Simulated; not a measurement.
Crystal: BePd.

```
Pd Be
1.0
     2.81300    0.00000    0.00000
     0.00000    2.81300    0.00000
     0.00000    0.00000    2.81300
Pd Be
1 1
Direct
  0.50000 0.50000 0.50000
  0.00000 0.00000 0.00000
```

Base run:

| Quantity | Value |
| --- | --- |
| Program | unnamed code |
| Functional | r2SCAN |
| Potentials or basis | all-electron LAPW, scalar-relativistic |
| Cutoff | 254 eV (chosen from the basis error) |
| Basis error allowed | 0.001 eV/atom |
| k mesh | 9 × 9 × 9 |
| Occupations | fermi-dirac, width 0.05 eV |
| Spin | no spin polarisation |

Its results: pressure -0.2 GPa.

Problem. The run is repeated on the same cell with these changes: functional from r2SCAN to LDA. What comes out?

Solution. Pressure -8.2 GPa.

Of two timed runs behind this (inputs of 2 atoms), the shorter took 7.5 s of wall time and the longer 9.8 s, on one thread of Arm Neoverse V1. The hosts were shared, and the program was a development build.
